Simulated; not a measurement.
Fm-3m: 4 crystals compared

All 4 crystals share space group Fm-3m (No. 225) and the same kinds of sites, 2 atoms in the primitive cell. They are database entries and needn't be the stable phases. The set is a selection: crystals with unstable modes on a coarse mesh or in a metal were left out. Cells are relaxed by PAW under the functional.

Quantity: harmonic phonons by finite displacements (no LO-TO term; negative means unstable), on a 2×2×2 q mesh. Level: PBEsol, all-electron LAPW, scalar-relativistic.

```tsv
crystal	cell (conventional)	k mesh	smearing (eV)	highest mode (cm⁻¹)	lowest at L (cm⁻¹)	lowest at X (cm⁻¹)	highest at Γ (cm⁻¹)
CsH	a = 6.250 Å	6×6×6	none	?	?	?	?
LaP	a = 5.978 Å	10×10×10	0.10	270	102	90.7	173
LaS	a = 5.805 Å	12×12×12	0.05	268	112	86.2	268
LaAs	a = 6.111 Å	10×10×10	0.08	168	99.4	77.7	130
```

**Question.** What did the calculation give for CsH?

**Answer.** highest mode = 699 cm⁻¹, lowest at L = 38.4 cm⁻¹, lowest at X = 33.8 cm⁻¹, highest at Γ = 402 cm⁻¹.

Keep in mind: responses of metals move with mesh and smearing (LaP, LaS, LaAs).

Cost: 4 of the runs behind this (PBEsol phonon) needed 76 s to 12 min of wall time each, on one thread of various AMD EPYC and Intel Xeon processors. The hosts were shared with other jobs. The program was a development build.
